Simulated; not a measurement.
## How much do the gradients of KThCuS3 depend on the method?

Cell: a measured structure from the Crystallography Open Database (COD) (listed for 571 K), ions relaxed with PBE at fixed cell.

Space group Cmcm (No. 63); a = 4.0763, b = 13.8640, c = 10.5410 Å.

```
site  Wyckoff  site symmetry       x       y       z
   K       4c            m2m  0.5000  0.2444  0.7500
  Th       4a          2/m..  0.0000  0.0000  0.5000
  Cu       4c            m2m  0.5000  0.0309  0.2500
  S7       4c            m2m  0.5000  0.4347  0.2500
  S9       8f            m..  0.5000  0.1262  0.4310
```

One atom of each set is listed; the run and its k-mesh use a cell of 12 atoms with edges of 7.23, 7.23, 10.54 Å.

First run. Method: Kohn–Sham DFT, PBE, plane waves and PAW, scalar-relativistic, 420 eV cutoff, Γ-centred 7×7×3 k-points, Fermi–Dirac smearing 0.02 eV.

```csv
site,V_zz (10²¹ V/m²),η
K,-0.42,0.80
Th,-14.97,0.98
Cu,-0.57,0.41
S7,5.93,0.61
S9,6.11,0.11
```

Second run. The same atoms and settings, except that the functional is r2SCAN and the cutoff is 500 eV.

(1) Given the first result, estimate the second.

Results:

(1) 

```json
{"site": "K", "V_zz": "0.42", "η": "0.77", "change of V_zz": "–"}
{"site": "Th", "V_zz": "13.85", "η": "0.99", "change of V_zz": "–"}
{"site": "Cu", "V_zz": "-0.89", "η": "0.20", "change of V_zz": "-0.32"}
{"site": "S7", "V_zz": "5.55", "η": "0.60", "change of V_zz": "-0.38"}
{"site": "S9", "V_zz": "5.71", "η": "0.09", "change of V_zz": "-0.40"}
```

The largest change of V_zz along a kept axis is on S9, from 6.11 to 5.71. The whole tensor moves most on Th, by 1.17 along its most changed direction. In per cent, |V_zz| changes by +55 on Cu, -7 to -6 on S (all sites that start above 0.5, bar those whose gradient vanishes or changes sign or whose main axis turns by over 40°). Where |V_zz| stays above 0.1 and the axes keep their order, η moves most on Cu, from 0.41 to 0.20. On Th, K the largest principal value lies along another axis in the second run, so the two V_zz can't be compared directly.

Spin–orbit coupling is left out, which shifts gradients on Th by tens of per cent.

Cost: of two timed runs behind this (inputs of 12 atoms), the shorter took 1.9 min of wall time and the longer 2.7 min, on one thread of Arm Neoverse V2. Launch command: `dft run input.yaml --threads 1 --pin off --max-ram 3072MiB --backend cpu --events-out ev --progress --plain --runs-dir out`. The hosts were shared with other jobs. The program was a development build.
